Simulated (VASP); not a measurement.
Wanted: the native input for a VASP 6.6.1 run.

* Task: single point
* Functional: LDA
* Potentials or basis: VASP PAW LDA potentials, release 64 (Si)
* Cutoff: 520 eV
* k mesh: 22 × 22 × 22
* Occupations: gaussian, width 0.15 eV
* Spin: no spin polarisation
* Dipole correction: no
* Further INCAR settings: ALGO = Normal; EDIFF = 1e-06; NBANDS = 8

The structure of Si lies in POSCAR:

```
Si
1.0
    0.0000000000      1.9681554571      1.9108305409
    1.9681554571      0.0000000000      1.9108305409
    1.9681554571      1.9681554571      0.0000000000
Si
1
Direct
    0.0000000000      0.0000000000      0.0000000000
```

This cell differs from its parent crystal: strain +0.030 along x and y, +0.000 along z.

One way to write it, as run:

INCAR

```
  PREC = Accurate
  ENCUT = 520
  EDIFF = 1E-6
  ISMEAR = 0
  SIGMA = 0.15
  LREAL = F
  LASPH = T
  NELM = 60
  ALGO = Normal
  ISIF = 2
  LWAVE = F
  LCHARG = F
  GGA = CA
  NBANDS = 8
```

KPOINTS

```
regular mesh
0
Gamma
  22 22 22
```

Potentials or basis: VASP PAW LDA potentials, release 64 (Si).

Run with:

```sh
$ cat potpaw_LDA.64/Si/POTCAR > POTCAR
$ mpirun -np 1 vasp_std > vasp.out
```

It gave:

```
Pressure               : -4.9 GPa
Band gap on the k mesh : zero (band 2 reaches 20.49 eV, above the bottom of band 3 at 6.72 eV)
```

Caveat: the cell differs from its parent crystal (strain +0.030 along x and y, +0.000 along z).

Run time: 40 s on 1 thread of Intel(R) Xeon(R) Platinum 8488C (Sapphire Rapids), with other jobs on the host, peak memory 0.18 GiB.
